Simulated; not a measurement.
# Th: convergence with the k mesh

How much do the results for Th depend on the k mesh?

Computed with an electronic-structure code (DFT PBE, with the methods named in each step, unless a step's input says otherwise).

### Step 1. The system as given

Symmetry: Im-3m, No. 229, cubic system. The conventional cell has a = 4.110 Å, b = 4.110 Å, c = 4.110 Å, α = 90.00°, β = 90.00°, γ = 90.00°. Around Th (site symmetry m-3m) lie 8 Th at 3.56 Å.

Coordinates:

```cif
data_structure
_symmetry_space_group_name_H-M 'Im-3m'
_symmetry_Int_Tables_number 229
_cell_length_a 4.1100
_cell_length_b 4.1100
_cell_length_c 4.1100
_cell_angle_alpha 90.000
_cell_angle_beta 90.000
_cell_angle_gamma 90.000
_cell_volume 69.43
loop_
_atom_site_label
_atom_site_type_symbol
_atom_site_symmetry_multiplicity
_atom_site_Wyckoff_symbol
_atom_site_fract_x
_atom_site_fract_y
_atom_site_fract_z
_atom_site_occupancy
Th1 Th 2 a 0.00000 0.00000 0.00000 1
```

The file gives the conventional cell by its symmetry; the runs use the cell typed in the input.

The geometry is a database entry used as it stands. It may stem from high pressure or temperature, or be incomplete, so it serves as a test cell.

### Step 2. With k mesh [3, 3, 3]

input.yaml

```yaml
crystal:
  lattice:
    - [-2.055, 2.055, 2.055]
    - [2.055, -2.055, 2.055]
    - [2.055, 2.055, -2.055]
  atoms:
    - { symbol: Th, position: [0.0, 0.0, 0.0] }
kpoints:
  mp_grid: { grid: [3, 3, 3] }
scf:
  occupations: { method: fermi_dirac, width: 0.03 }
hamiltonian:
  xc: pbe
  pseudopotentials: { kind: all_electron, lapw: { basis_error: 0.0005 } }
output:
  forces: true
  stress: true
  eigenvalues: true
```

The program printed, cut to the lines that bear on the results:

```text
LAPW: plane waves up to 6.106 Å⁻¹, error target 5.0e-4 eV per atom; small_component_spin mean_spin; Th in spheres of 1.780 Å, 28 of its electrons in bands, Dirac shells []
[...]
Pseudopotentials: kind: all_electron
Pseudopotential: Th, LAPW, valence charge 28, Koelling and Harmon's equation, gaussian nucleus
Functional definition: PBE
[...]
Crystal: 1 atoms, lattice volume = 34.713 Å³
Basis set: ecut = 142.0536413919475 eV, 135 PW (Γ), exchange–correlation at level 2
Bands: 18, of which v1, the nominal top of the filled ones, is band 14 counted from 1 (13 counted from 0)
Symmetry: 48 space group operations
Space group: Im-3m (ITA 229), of the structure as read, at distance tolerance 3.3e-5 Å
k-points: 4 of 27
[...]
SCF iter   1: F=—  HF=-719302.619510 eV  |F-HF|=—  |Δ(HF+E_count)|=         —  Δρ=4.00e-3  dr2=4.48e-3  ethr=1.57e-5  ⟨swp⟩=3.8  Hψ=515  notcnv=0
[...]
the basis was enlarged: its passes take 149.2 KiB over the memory plan, 1 of 1 planned eigensolver slots
SCF iter   5: F=-719302.618687 eV  HF=-719302.618687 eV  |F-HF|=1.18e-7  |Δ(HF+E_count)|=   1.50e-6  Δρ=1.14e-5  dr2=4.28e-8  ethr=1.81e-9  ⟨swp⟩=3.0  Hψ=240  notcnv=0
[...]
SCF converged after 5 iterations
Free energy (F): -719302.618687 eV
[...]
E sigma→0 (E₀):  -719302.606504 eV
Entropy (-TS):   -0.024367 eV (-24.367 meV/atom)
Fermi energy:    19.620610 eV
[...]
--- Forces (eV/Å), atoms counted from 1 ---
  atom   1  Th    -0.00000000     0.00000000     0.00000000
[...]
--- Stress (GPa, compression-positive) ---
       -6.225082       0.000000      -0.000000
        0.000000      -6.225082      -0.000000
       -0.000000      -0.000000      -6.225082
  P = ⅓ Tr σ = -6.2251 GPa (-62.251 kbar)
--- Band table (eV) ---
  k-point 0: bands = ["-164.3586", "-164.3586", "-164.3586", "-64.9260", "-64.9260", "-64.9120", "-64.9120", "-64.9120", "-20.3356", "2.7430", "2.7430", "2.7430", "14.6891", "20.3882", "20.3882", "20.3882", "20.6118", "20.6118"]
[...]
```

It took 0.67 s on 1 thread, shared host.

Result: pressure -6.23 GPa; no gap.

### Step 3. With k mesh [3, 3, 3], PAW files

input.yaml: that of step 2 with these lines changed.

```diff
@@ -13,3 +13,3 @@
   xc: pbe
-  pseudopotentials: { kind: all_electron, lapw: { basis_error: 0.0005 } }
+  pseudopotentials: { kind: paw }
 output:
@@ -18 +18,2 @@
   eigenvalues: true
+  efg: { contact_densities: true }
```

The program printed, cut to the lines that bear on the results:

```text
Th: output.efg is read without spin–orbit coupling, which moves field gradients at and beside such atoms by some per cent and up to a factor of two; PAW files take it under magnetization.noncollinear and magnetization.spin_orbit
[...]
Pseudopotentials: kind: paw
Pseudopotential: Th, paw, valence charge 12, recommended cutoff 420 eV (normal)
[... 1 set-up line as earlier in the session ...]
[...]
Crystal: 1 atoms, lattice volume = 34.713 Å³
Basis set: ecut = 420 eV, 675 PW (Γ), exchange–correlation on 48×48×48 points (8 copies of the dense FFT grid, shifted against one another)
Bands: 10, of which v1, the nominal top of the filled ones, is band 6 counted from 1 (5 counted from 0)
[... 2 set-up lines as earlier in the session ...]
k-points: 4 of 27
[...]
SCF converged after 6 iterations
Free energy (F): -13233.487757 eV
[...]
E sigma→0 (E₀):  -13233.475573 eV
Entropy (-TS):   -0.024367 eV (-24.367 meV/atom)
Fermi energy:    14.634184 eV
[...]
--- Forces (eV/Å), atoms counted from 1 ---
  atom   1  Th     0.00000000    -0.00000000    -0.00000000
[...]
--- Stress (GPa, compression-positive) ---
       -6.290942       0.000000      -0.000000
       -0.000000      -6.290942      -0.000000
       -0.000000      -0.000000      -6.290942
  P = ⅓ Tr σ = -6.2909 GPa (-62.909 kbar)
--- PAW observables at the nuclei: V_zz in 10²¹ V/m², potentials from the cell's mean, atoms counted from 1 ---
  atom   1  Th V_zz =    +0.000000   η = 0.0000   by run symmetry: forbidden
            electrostatic potential = -20420.147011 V   contact ρ = 31074917.860775 e/Å³
--- Band table (eV) ---
  k-point 0: bands = ["-25.3352", "-2.2478", "-2.2478", "-2.2478", "9.7057", "15.3892", "15.3892", "15.3892", "15.6313", "15.6313"]
[...]
```

Wall time 1.6 s (1 thread, shared host).

This run gives: pressure -6.29 GPa; no gap.

### Step 4. With k mesh [6, 6, 6]

input.yaml: that of step 3 with these lines changed.

```diff
@@ -8,3 +8,3 @@
 kpoints:
-  mp_grid: { grid: [3, 3, 3] }
+  mp_grid: { grid: [6, 6, 6] }
 scf:
@@ -13,3 +13,3 @@
   xc: pbe
-  pseudopotentials: { kind: paw }
+  pseudopotentials: { kind: all_electron, lapw: { basis_error: 0.0005 } }
 output:
@@ -18,2 +18 @@
   eigenvalues: true
-  efg: { contact_densities: true }
```

The program printed, cut to the lines that bear on the results:

```text
LAPW: plane waves up to 6.106 Å⁻¹, error target 5.0e-4 eV per atom; small_component_spin mean_spin; Th in spheres of 1.780 Å, 28 of its electrons in bands, Dirac shells []
[...]
[... 3 set-up lines as earlier in the session ...]
[...]
Crystal: 1 atoms, lattice volume = 34.713 Å³
Basis set: ecut = 142.0536413919475 eV, 135 PW (Γ), exchange–correlation at level 2
Bands: 18, of which v1, the nominal top of the filled ones, is band 14 counted from 1 (13 counted from 0)
[... 2 set-up lines as earlier in the session ...]
k-points: 16 of 216
[...]
SCF iter   1: F=—  HF=-719302.616741 eV  |F-HF|=—  |Δ(HF+E_count)|=         —  Δρ=5.03e-3  dr2=9.42e-3  ethr=3.34e-5  ⟨swp⟩=3.5  Hψ=2032  notcnv=0
[...]
SCF iter   8: F=-719302.617939 eV  HF=-719302.617939 eV  |F-HF|=2.79e-9  |Δ(HF+E_count)|=   5.70e-8  Δρ=5.41e-6  dr2=6.83e-9  ethr=2.11e-10  ⟨swp⟩=2.1  Hψ=932  notcnv=0
[...]
SCF converged after 8 iterations
Free energy (F): -719302.617939 eV
[...]
E sigma→0 (E₀):  -719302.612403 eV
Entropy (-TS):   -0.011071 eV (-11.071 meV/atom)
Fermi energy:    19.291734 eV
[...]
--- Forces (eV/Å), atoms counted from 1 ---
  atom   1  Th    -0.00000000     0.00000000     0.00000000
[...]
--- Stress (GPa, compression-positive) ---
       -2.454376       0.000000      -0.000000
        0.000000      -2.454376      -0.000000
       -0.000000      -0.000000      -2.454376
  P = ⅓ Tr σ = -2.4544 GPa (-24.544 kbar)
--- Band table (eV; the first three rows and the last of 16) ---
  k-point 0: bands = ["-164.2151", "-164.2151", "-164.2151", "-64.7932", "-64.7932", "-64.7868", "-64.7868", "-64.7868", "-20.2866", "2.7728", "2.7728", "2.7728", "14.6860", "20.4305", "20.4305", "20.4305", "20.6104", "20.6104"]
[...]
```

Wall time 1.3 s (1 thread, shared host).

Read from it: pressure -2.45 GPa; no gap.

### Step 5. With k mesh [6, 6, 6], PAW files

input.yaml: that of step 4 with these lines changed.

```diff
@@ -13,3 +13,3 @@
   xc: pbe
-  pseudopotentials: { kind: all_electron, lapw: { basis_error: 0.0005 } }
+  pseudopotentials: { kind: paw }
 output:
@@ -18 +18,2 @@
   eigenvalues: true
+  efg: { contact_densities: true }
```

The program printed, cut to the lines that bear on the results:

```text
Th: output.efg is read without spin–orbit coupling, which moves field gradients at and beside such atoms by some per cent and up to a factor of two; PAW files take it under magnetization.noncollinear and magnetization.spin_orbit
[...]
[... 3 set-up lines as earlier in the session ...]
[...]
Crystal: 1 atoms, lattice volume = 34.713 Å³
Basis set: ecut = 420 eV, 675 PW (Γ), exchange–correlation on 48×48×48 points (8 copies of the dense FFT grid, shifted against one another)
Bands: 10, of which v1, the nominal top of the filled ones, is band 6 counted from 1 (5 counted from 0)
[... 2 set-up lines as earlier in the session ...]
k-points: 16 of 216
[...]
SCF converged after 6 iterations
Free energy (F): -13233.488514 eV
[...]
E sigma→0 (E₀):  -13233.483011 eV
Entropy (-TS):   -0.011007 eV (-11.007 meV/atom)
Fermi energy:    14.304438 eV
[...]
--- Forces (eV/Å), atoms counted from 1 ---
  atom   1  Th     0.00000000    -0.00000000     0.00000000
[...]
--- Stress (GPa, compression-positive) ---
       -2.516970       0.000000      -0.000000
        0.000000      -2.516970      -0.000000
        0.000000      -0.000000      -2.516970
  P = ⅓ Tr σ = -2.5170 GPa (-25.170 kbar)
--- PAW observables at the nuclei: V_zz in 10²¹ V/m², potentials from the cell's mean, atoms counted from 1 ---
  atom   1  Th V_zz =    +0.000000   η = 0.0000   by run symmetry: forbidden
            electrostatic potential = -20420.392790 V   contact ρ = 31075046.922618 e/Å³
--- Band table (eV; the first three rows and the last of 16) ---
  k-point 0: bands = ["-25.2852", "-2.2189", "-2.2189", "-2.2189", "9.7003", "15.4327", "15.4327", "15.4327", "15.6271", "15.6271"]
[...]
```

It took 1.8 s on 1 thread, shared host.

Read from it: pressure -2.52 GPa; no gap.

### Step 6. With k mesh [8, 8, 8]

input.yaml: that of step 5 with these lines changed.

```diff
@@ -8,3 +8,3 @@
 kpoints:
-  mp_grid: { grid: [6, 6, 6] }
+  mp_grid: { grid: [8, 8, 8] }
 scf:
@@ -13,3 +13,3 @@
   xc: pbe
-  pseudopotentials: { kind: paw }
+  pseudopotentials: { kind: all_electron, lapw: { basis_error: 0.0005 } }
 output:
@@ -18,2 +18 @@
   eigenvalues: true
-  efg: { contact_densities: true }
```

The program printed, cut to the lines that bear on the results:

```text
LAPW: plane waves up to 6.106 Å⁻¹, error target 5.0e-4 eV per atom; small_component_spin mean_spin; Th in spheres of 1.780 Å, 28 of its electrons in bands, Dirac shells []
[...]
[... 3 set-up lines as earlier in the session ...]
[...]
Crystal: 1 atoms, lattice volume = 34.713 Å³
Basis set: ecut = 142.0536413919475 eV, 135 PW (Γ), exchange–correlation at level 2
Bands: 18, of which v1, the nominal top of the filled ones, is band 14 counted from 1 (13 counted from 0)
[... 2 set-up lines as earlier in the session ...]
k-points: 29 of 512
[...]
SCF iter   1: F=—  HF=-719302.625075 eV  |F-HF|=—  |Δ(HF+E_count)|=         —  Δρ=4.40e-3  dr2=7.00e-3  ethr=2.49e-5  ⟨swp⟩=3.8  Hψ=3728  notcnv=0
[...]
SCF iter   8: F=-719302.626340 eV  HF=-719302.626340 eV  |F-HF|=2.33e-9  |Δ(HF+E_count)|=   3.82e-8  Δρ=4.65e-6  dr2=4.98e-9  ethr=1.74e-10  ⟨swp⟩=2.0  Hψ=1685  notcnv=0
[...]
SCF converged after 8 iterations
Free energy (F): -719302.626340 eV
[...]
E sigma→0 (E₀):  -719302.623843 eV
Entropy (-TS):   -0.004994 eV (-4.994 meV/atom)
Fermi energy:    19.381806 eV
[...]
--- Forces (eV/Å), atoms counted from 1 ---
  atom   1  Th    -0.00000000     0.00000000     0.00000000
[...]
--- Stress (GPa, compression-positive) ---
       -4.255243       0.000000       0.000000
        0.000000      -4.255243      -0.000000
        0.000000      -0.000000      -4.255243
  P = ⅓ Tr σ = -4.2552 GPa (-42.552 kbar)
--- Band table (eV; the first three rows and the last of 29) ---
  k-point 0: bands = ["-164.2140", "-164.2140", "-164.2140", "-64.7903", "-64.7903", "-64.7840", "-64.7840", "-64.7840", "-20.2767", "2.7818", "2.7818", "2.7818", "14.6879", "20.4356", "20.4356", "20.4356", "20.6148", "20.6148"]
[...]
```

Run time: 1.9 s. Hardware: 1 thread, shared host.

In short: pressure -4.26 GPa; no gap.

### Step 7. With k mesh [8, 8, 8], PAW files

input.yaml: that of step 6 with these lines changed.

```diff
@@ -13,3 +13,3 @@
   xc: pbe
-  pseudopotentials: { kind: all_electron, lapw: { basis_error: 0.0005 } }
+  pseudopotentials: { kind: paw }
 output:
@@ -18 +18,2 @@
   eigenvalues: true
+  efg: { contact_densities: true }
```

The program printed, cut to the lines that bear on the results:

```text
Th: output.efg is read without spin–orbit coupling, which moves field gradients at and beside such atoms by some per cent and up to a factor of two; PAW files take it under magnetization.noncollinear and magnetization.spin_orbit
[...]
[... 3 set-up lines as earlier in the session ...]
[...]
Crystal: 1 atoms, lattice volume = 34.713 Å³
Basis set: ecut = 420 eV, 675 PW (Γ), exchange–correlation on 48×48×48 points (8 copies of the dense FFT grid, shifted against one another)
Bands: 10, of which v1, the nominal top of the filled ones, is band 6 counted from 1 (5 counted from 0)
[... 2 set-up lines as earlier in the session ...]
k-points: 29 of 512
[...]
SCF converged after 6 iterations
Free energy (F): -13233.496639 eV
[...]
E sigma→0 (E₀):  -13233.494154 eV
Entropy (-TS):   -0.004970 eV (-4.970 meV/atom)
Fermi energy:    14.394171 eV
[...]
--- Forces (eV/Å), atoms counted from 1 ---
  atom   1  Th     0.00000000    -0.00000000     0.00000000
[...]
--- Stress (GPa, compression-positive) ---
       -4.309624       0.000000      -0.000000
       -0.000000      -4.309624      -0.000000
       -0.000000      -0.000000      -4.309624
  P = ⅓ Tr σ = -4.3096 GPa (-43.096 kbar)
--- PAW observables at the nuclei: V_zz in 10²¹ V/m², potentials from the cell's mean, atoms counted from 1 ---
  atom   1  Th V_zz =    -0.000000   η = 0.0000   by run symmetry: forbidden
            electrostatic potential = -20420.363136 V   contact ρ = 31075013.245083 e/Å³
--- Band table (eV; the first three rows and the last of 29) ---
  k-point 0: bands = ["-25.2752", "-2.2097", "-2.2097", "-2.2097", "9.7025", "15.4379", "15.4379", "15.4379", "15.6319", "15.6319"]
[...]
```

It took 1.9 s on 1 thread, shared host.

This run gives: pressure -4.31 GPa; no gap.

### Step 8. With k mesh [15, 15, 15]

input.yaml: that of step 7 with these lines changed.

```diff
@@ -8,3 +8,3 @@
 kpoints:
-  mp_grid: { grid: [8, 8, 8] }
+  mp_grid: { grid: [15, 15, 15] }
 scf:
@@ -13,3 +13,3 @@
   xc: pbe
-  pseudopotentials: { kind: paw }
+  pseudopotentials: { kind: all_electron, lapw: { basis_error: 0.0005 } }
 output:
@@ -18,2 +18 @@
   eigenvalues: true
-  efg: { contact_densities: true }
```

The program printed, cut to the lines that bear on the results:

```text
LAPW: plane waves up to 6.106 Å⁻¹, error target 5.0e-4 eV per atom; small_component_spin mean_spin; Th in spheres of 1.780 Å, 28 of its electrons in bands, Dirac shells []
[...]
[... 3 set-up lines as earlier in the session ...]
[...]
Crystal: 1 atoms, lattice volume = 34.713 Å³
Basis set: ecut = 142.0536413919475 eV, 135 PW (Γ), exchange–correlation at level 2
Bands: 18, of which v1, the nominal top of the filled ones, is band 14 counted from 1 (13 counted from 0)
[... 2 set-up lines as earlier in the session ...]
k-points: 120 of 3375
[...]
SCF iter   1: F=—  HF=-719302.622038 eV  |F-HF|=—  |Δ(HF+E_count)|=         —  Δρ=4.80e-3  dr2=8.43e-3  ethr=3.00e-5  ⟨swp⟩=3.7  Hψ=15274  notcnv=0
[...]
SCF iter   7: F=-719302.623159 eV  HF=-719302.623159 eV  |F-HF|=3.50e-8  |Δ(HF+E_count)|=   8.16e-8  Δρ=1.03e-5  dr2=4.01e-8  ethr=4.71e-9  ⟨swp⟩=2.0  Hψ=6984  notcnv=0
[...]
SCF converged after 7 iterations
Free energy (F): -719302.623159 eV
[...]
E sigma→0 (E₀):  -719302.620610 eV
Entropy (-TS):   -0.005098 eV (-5.098 meV/atom)
Fermi energy:    19.285967 eV
[...]
--- Forces (eV/Å), atoms counted from 1 ---
  atom   1  Th    -0.00000000     0.00000000     0.00000000
[...]
--- Stress (GPa, compression-positive) ---
       -3.264855       0.000000       0.000000
        0.000000      -3.264855       0.000000
        0.000000       0.000000      -3.264855
  P = ⅓ Tr σ = -3.2649 GPa (-32.649 kbar)
--- Band table (eV; the first three rows and the last of 120) ---
  k-point 0: bands = ["-164.2405", "-164.2405", "-164.2405", "-64.8156", "-64.8156", "-64.8095", "-64.8095", "-64.8095", "-20.2951", "2.7675", "2.7675", "2.7675", "14.6868", "20.4227", "20.4227", "20.4227", "20.6101", "20.6101"]
[...]
```

Wall time 5.3 s (1 thread, shared host).

Read from it: pressure -3.26 GPa; no gap.

### Step 9. With k mesh [15, 15, 15], PAW files

input.yaml: that of step 8 with these lines changed.

```diff
@@ -13,3 +13,3 @@
   xc: pbe
-  pseudopotentials: { kind: all_electron, lapw: { basis_error: 0.0005 } }
+  pseudopotentials: { kind: paw }
 output:
@@ -18 +18,2 @@
   eigenvalues: true
+  efg: { contact_densities: true }
```

The program printed, cut to the lines that bear on the results:

```text
Th: output.efg is read without spin–orbit coupling, which moves field gradients at and beside such atoms by some per cent and up to a factor of two; PAW files take it under magnetization.noncollinear and magnetization.spin_orbit
[...]
[... 3 set-up lines as earlier in the session ...]
[...]
Crystal: 1 atoms, lattice volume = 34.713 Å³
Basis set: ecut = 420 eV, 675 PW (Γ), exchange–correlation on 48×48×48 points (8 copies of the dense FFT grid, shifted against one another)
Bands: 10, of which v1, the nominal top of the filled ones, is band 6 counted from 1 (5 counted from 0)
[... 2 set-up lines as earlier in the session ...]
k-points: 120 of 3375
[...]
SCF converged after 6 iterations
Free energy (F): -13233.493467 eV
[...]
E sigma→0 (E₀):  -13233.490899 eV
Entropy (-TS):   -0.005135 eV (-5.135 meV/atom)
Fermi energy:    14.298758 eV
[...]
--- Forces (eV/Å), atoms counted from 1 ---
  atom   1  Th     0.00000000    -0.00000000     0.00000000
[...]
--- Stress (GPa, compression-positive) ---
       -3.322407      -0.000000       0.000000
       -0.000000      -3.322407       0.000000
       -0.000000      -0.000000      -3.322407
  P = ⅓ Tr σ = -3.3224 GPa (-33.224 kbar)
--- PAW observables at the nuclei: V_zz in 10²¹ V/m², potentials from the cell's mean, atoms counted from 1 ---
  atom   1  Th V_zz =    -0.000000   η = 0.0000   by run symmetry: forbidden
            electrostatic potential = -20420.346830 V   contact ρ = 31075022.716244 e/Å³
--- Band table (eV; the first three rows and the last of 120) ---
  k-point 0: bands = ["-25.2941", "-2.2242", "-2.2242", "-2.2242", "9.7016", "15.4245", "15.4245", "15.4245", "15.6273", "15.6273"]
[...]
```

Wall time 3.1 s (1 thread, shared host).

Read from it: pressure -3.32 GPa; no gap.

### Step 10. The sweep in one table

| k mesh | energy from the last row of the method (meV/atom) | pressure (GPa) | SCF cycles, all passes | time |
| --- | --- | --- | --- | --- |
| 3×3×3, LAPW | 14.11 | -6.23 | 5 | 0.67 s |
| 3×3×3, PAW | 15.33 | -6.29 | 6 | 1.6 s |
| 6×6×6, LAPW | 8.21 | -2.45 | 8 | 1.3 s |
| 6×6×6, PAW | 7.89 | -2.52 | 6 | 1.8 s |
| 8×8×8, LAPW | -3.23 | -4.26 | 8 | 1.9 s |
| 8×8×8, PAW | -3.25 | -4.31 | 6 | 1.9 s |
| 15×15×15, LAPW | 0.00 | -3.26 | 7 | 5.3 s |
| 15×15×15, PAW | 0.00 | -3.32 | 6 | 3.1 s |

Energies are those extrapolated to zero smearing.

### Step 11. Results

| quantity | value |
| --- | --- |
| energy error of the loosest run (LAPW) | 14.1 meV/atom |
| within 1 meV/atom from | no run before the tightest |
| pressure, lowest to highest (LAPW) | -6.23 to -2.45 GPa |

The loosest usable run is off by 14.1 meV/atom from the tightest; even the run before the tightest is more than 1 meV/atom away, so the sweep hasn't shown convergence. Without a gap the Fermi surface must be resolved, so the energy converges slowly and unevenly with the mesh. The pressure spans 3.77 GPa (LAPW). The tightest run took 5.3 s against 0.67 s for the loosest. Spin-orbit coupling is left out, though the cell holds Th; in elements this heavy it can shift bands and gaps by tenths of an eV.
